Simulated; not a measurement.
# BiBr3: Electric field gradients

The cell is a COD entry whose atoms were relaxed with r2SCAN, the cell held.

```xyz
8
Lattice="3.6245 -6.2640 0.0000 3.6245 6.2640 0.0000 -2.4187 0.0000 6.4077" Properties=species:S:1:pos:R:3 pbc="T T T"
Bi    3.6245   -4.1789    0.0000
Bi    3.6245    4.1789    0.0000
Br    1.0869    0.0000    1.6701
Br    3.7434    0.0000    4.7376
Br    4.8731    2.1619    1.6267
Br   -0.0428    2.1619    4.7810
Br   -0.0428   -2.1619    4.7810
Br    4.8731   -2.1619    1.6267
```

Atom numbers follow the list; atoms alike are taken as one site, whose name carries the number of the first.

All values are calculated (DFT, r2SCAN, plane waves and PAW, scalar-relativistic, 500 eV cutoff, Γ-centred 6×6×5 k-points, Fermi–Dirac smearing 0.01 eV), not measured.

V_zz is the principal component of the electric field gradient with the largest magnitude, η = (V_xx − V_yy)/V_zz and C_Q = eQV_zz/h. Directions are in the Cartesian axes of the cell vectors above, for the atom listed; none is given where the gradient is under 0.02 or η is above 0.95.

Problem. What field gradients does the calculation give at each kind of site?

Solution. 

| site | first atom | first shell | V_zz (10²¹ V/m²) | η | direction of V_zz (x, y, z) |
| --- | --- | --- | --- | --- | --- |
| Bi | 1 | 6 Br at 2.88 Å | 1.81 | 0.22 | -0.09 0.00 1.00 |
| Br3 | 3 | 2 Bi at 2.88 Å, angle 93° | -24.3 | 0.08 | 0.83 0.00 -0.56 |
| Br5 | 5 | 2 Bi at 2.88 Å, angle 93° | -24.4 | 0.11 | 0.41 0.70 0.59 |

At Br3 and Br5 V_zz stands upright on the plane of its two bonds (within 2°) in each case.

Spin–orbit coupling is left out, which by the program's warning shifts gradients at and beside Bi by some per cent, and by up to a factor of two.

Time and hardware: the run behind this (8 atoms in its input) took 7.5 min of wall time on one thread of Arm Neoverse V2, with a peak memory of 1.7 GiB. Launch command: `dft run input.yaml --threads 1 --pin off --max-ram 3072MiB --backend cpu --events-out ev --progress --plain --runs-dir out`. The host was shared with other jobs. The program was a development build.
